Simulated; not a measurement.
This script drives the DFT code, driven from Python.

`eps_li3bro.py`:
```python
import warnings

import dft as az
import numpy as np

warnings.simplefilter("ignore", az.DeckWarning)

system = (
    az.Lattice.cubic(4.056)
    .space_group(221)
    .atom("Li", [0.5, 0.0, 0.0])
    .atom("Br", [0.5, 0.5, 0.5])
    .atom("O", [0.0, 0.0, 0.0])
)

model = (
    system.calculation()
    .functional(az.Functional.LDA)
    .basis(47 * az.Ry)
    .accuracy("medium")
    .kpoints(length=20)
    .scf(extra_bands=2)
    .occupations("fixed")
    .dielectric()
)
res = model.run(threads=1)
response = res.dielectric
eps = np.asarray(response.eps_inf)

print("eps_inf")
print(np.round(eps, 3) + 0.0)
for site, z in zip(res.lattice.sites, response.zstar_e):
    print(f"{site.symbol:2s} Z* trace/3 = {np.trace(z) / 3:+.3f} e")
print(f"charge neutrality missed by {response.zstar_sum_residual_pre_e:.4f} e before the sum rule")
```

It is started by `python eps_li3bro.py`. How long does it take on 1 thread of Arm Neoverse V1, with other jobs on the host, and how much memory does it need?

It took about 23 s, with a peak of 0.57 GiB, for 1 run of the engine.

```console
$ python eps_li3bro.py
eps_inf
[[3.612 0.    0.   ]
 [0.    3.612 0.   ]
 [0.    0.    3.612]]
Li Z* trace/3 = +1.138 e
Li Z* trace/3 = +1.138 e
Li Z* trace/3 = +1.138 e
Br Z* trace/3 = -1.260 e
O  Z* trace/3 = -2.152 e
charge neutrality missed by 0.0022 e before the sum rule
```

What to keep in mind:
- These settings explore the input space; cutoff and mesh may be short of convergence.
- With fixed filling the reported Fermi level is the top filled level among the k-points of the SCF.
- Pressure is positive in compression.
- The structure is a deposited one; some such entries were measured under pressure or heat, so a shift against it needn't be the functional's error alone.
- This is the electronic (clamped-ion) response; a semilocal gap that is too small tends to raise it. The typed mesh is that of the SCF; the response is solved on denser meshes that the run picks.
